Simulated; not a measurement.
Molecular dynamics on a 1×1×1 supercell (4 atoms) of Sr2NI (R-3m), relaxed with r2SCAN+rVV10. Forces come from PBE in a plane-wave code: constant energy and volume (NVE), velocities drawn at 1700 K, steps of 1.5 fs. Computed, non-magnetic; the trajectory is short and the cell small, so nothing here is a converged average.

```yaml
crystal:
  lattice:
    - [1.9971499247, 1.1530550467, 7.6944253827]
    - [-1.9971499247, 1.1530550467, 7.6944253827]
    - [0.0, -2.3061100933, 7.6944253827]
  atoms:
    - { symbol: Sr, position: [0.2234635377, 0.2234635377, 0.2234635377] }
    - { symbol: Sr, position: [0.7765364623, 0.7765364623, 0.7765364623] }
    - { symbol: I, position: [0.0, 0.0, 0.0] }
    - { symbol: "N", position: [0.5, 0.5, 0.5] }
kpoints:
  mp_grid: { grid: [4, 4, 4] }
hamiltonian:
  xc: pbe
scf:
  occupations: { method: fermi_dirac, width: 0.146 }
md:
  ensemble: nve
  temperature: 1700
  timestep: 1.5
  n_steps: 40
  initial_velocities: maxwell_boltzmann
  seed: 1992
```

Command: `dft run input.yaml --threads 4 --pin off --max-ram 3686MiB --backend cpu --events-out ev --progress --plain --runs-dir out`.

Question: What wall time did it need on 4 threads of Arm Neoverse N1, with other jobs on the host, and what peak of host memory did it reach?

Answer: About 89 s, with a peak of 0.48 GiB.

Question: How do temperature and energy develop?

Answer: The temperature starts at 1700 K, is lowest at step 20 (327 K, 30 fs) and ends at 1377 K. The atoms start on their lattice sites with kinetic energy alone, so much of it first passes into potential energy. The conserved energy stays within 0.20 meV an atom. 
```
step  t (fs)  T (K)  free energy F from step 0 (meV/atom)  kinetic energy (meV/atom)  largest force (eV/Å)
   0       0   1700                                   0.0                      164.8                  0.02
   1     1.5   1694                                   0.5                      164.3                  0.10
   2       3   1678                                   2.1                      162.6                  0.20
   3     4.5   1650                                   4.9                      159.9                  0.31
   4       6   1610                                   8.8                      156.0                  0.42
   5     7.5   1557                                  13.8                      151.0                  0.55
   6       9   1492                                  20.1                      144.7                  0.68
   7    10.5   1416                                  27.6                      137.2                  0.81
   8      12   1327                                  36.1                      128.7                  0.96
   9    13.5   1229                                  45.6                      119.2                  1.10
  10      15   1122                                  56.0                      108.8                  1.26
  11    16.5   1010                                  66.9                       97.9                  1.41
  12      18    895                                  78.1                       86.8                  1.56
  13    19.5    781                                  89.2                       75.7                  1.70
  14      21    671                                  99.8                       65.1                  1.83
  15    22.5    571                                 109.6                       55.3                  1.95
  16      24    483                                 118.1                       46.8                  2.04
  17    25.5    413                                 125.0                       40.0                  2.12
  18      27    362                                 129.9                       35.1                  2.17
  19    28.5    333                                 132.7                       32.3                  2.20
  20      30    327                                 133.3                       31.7                  2.20
  21    31.5    344                                 131.6                       33.4                  2.17
  22      33    383                                 127.8                       37.1                  2.11
  23    34.5    441                                 122.2                       42.8                  2.03
  24      36    515                                 114.9                       50.0                  1.93
  25    37.5    602                                 106.5                       58.4                  1.81
  26      39    697                                  97.3                       67.6                  1.68
  27    40.5    797                                  87.6                       77.2                  1.53
  28      42    896                                  78.0                       86.9                  1.39
  29    43.5    992                                  68.6                       96.2                  1.23
  30      45   1082                                  59.9                      104.9                  1.08
  31    46.5   1163                                  52.0                      112.8                  0.94
  32      48   1234                                  45.2                      119.6                  0.80
  33    49.5   1293                                  39.4                      125.4                  0.67
  34      51   1341                                  34.8                      130.0                  0.61
  35    52.5   1376                                  31.4                      133.4                  0.58
  36      54   1398                                  29.2                      135.6                  0.58
  37    55.5   1410                                  28.1                      136.6                  0.59
  38      57   1409                                  28.2                      136.6                  0.61
  39    58.5   1398                                  29.2                      135.6                  0.63
  40      60   1377                                  31.3                      133.5                  0.66
```

Positions (Å) and forces (eV/Å) at step 40:
```
Sr  -0.106   0.093   5.219     0.243  -0.320  -0.519
Sr  -0.112  -0.113  17.964     0.170   0.483  -0.202
I    0.155   0.011  -0.066    -0.400   0.056   0.361
N   -0.045   0.029  11.513    -0.013  -0.219   0.359
```
